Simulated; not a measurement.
Simulated. Plane-wave DFT: natural occupations of the f shells on orthogonalised atomic orbitals at the end of the run, rising, by spin; atoms or cell relaxed as the task says.

```
cell
1.0
    -3.8056    3.8056    3.8056
     3.8056   -3.8056    3.8056
     3.8056    3.8056   -3.8056
Eu H Pd
4 12 4
Direct
  0.5000 0.5000 0.5000
  0.0000 0.0000 0.5000
  0.0000 0.5000 0.0000
  0.5000 0.0000 0.0000
  0.0000 0.2500 0.2500
  0.5000 0.7500 0.2500
  0.5000 0.2500 0.7500
  0.0000 0.7500 0.7500
  0.2500 0.5000 0.7500
  0.7500 0.0000 0.7500
  0.7500 0.5000 0.2500
  0.2500 0.0000 0.2500
  0.7500 0.7500 0.0000
  0.2500 0.2500 0.0000
  0.2500 0.7500 0.5000
  0.7500 0.2500 0.5000
  0.0000 0.0000 0.0000
  0.5000 0.5000 0.0000
  0.5000 0.0000 0.5000
  0.0000 0.5000 0.5000
```

Starting moments (μB): Eu number 1 7.31, Eu number 2 7.31, Eu number 3 7.31, Eu number 4 7.31; others 0.

- cell charge: 0 e
- spin: collinear
- scf start: atoms
- lower state search: off
- functional: PBE
- wave cutoff: 420 eV
- k mesh: 4, 4, 4
- k shift: 0.5, 0.5, 0.5 mesh steps
- gaussian smearing: 0.05 eV
- task: single point

How are the f shells occupied at the end?



```
shell atom  shell element  shell spin  shell occupation 1 (e)  shell occupation 2 (e)  shell occupation 3 (e)  shell occupation 4 (e)  shell occupation 5 (e)  shell occupation 6 (e)  shell occupation 7 (e)
         1             Eu          up                    0.96                    0.96                    0.96                    0.98                    0.98                    0.98                    0.99
         1             Eu        down                       0                       0                       0                       0                    0.01                    0.01                    0.01
         2             Eu          up                    0.96                    0.96                    0.96                    0.98                    0.98                    0.98                    0.99
         2             Eu        down                       0                       0                       0                       0                    0.01                    0.01                    0.01
         3             Eu          up                    0.96                    0.96                    0.96                    0.98                    0.98                    0.98                    0.99
         3             Eu        down                       0                       0                       0                       0                    0.01                    0.01                    0.01
         4             Eu          up                    0.96                    0.96                    0.96                    0.98                    0.98                    0.98                    0.99
         4             Eu        down                       0                       0                       0                       0                    0.01                    0.01                    0.01
```

Caveats: 4f shell without a U, which puts 4f levels too near the Fermi level; occupations loosely converged; open f or d shells may hold a state above the lowest.

Wall time of the runs: PBE cell relaxation (5 atoms), 5 s; PBE single point (20 atoms), 5.1 s. They ran on 8 threads of Intel Xeon Platinum 8375C (Ice Lake). Launch command: `dft run input.yaml --threads 8 --pin off --max-ram 14336MiB --backend cpu --events-out ev --progress --plain --runs-dir out`. The times give a sense of scale, and aren't a controlled comparison. The hosts were shared, so the times are rough. The program was a development build.
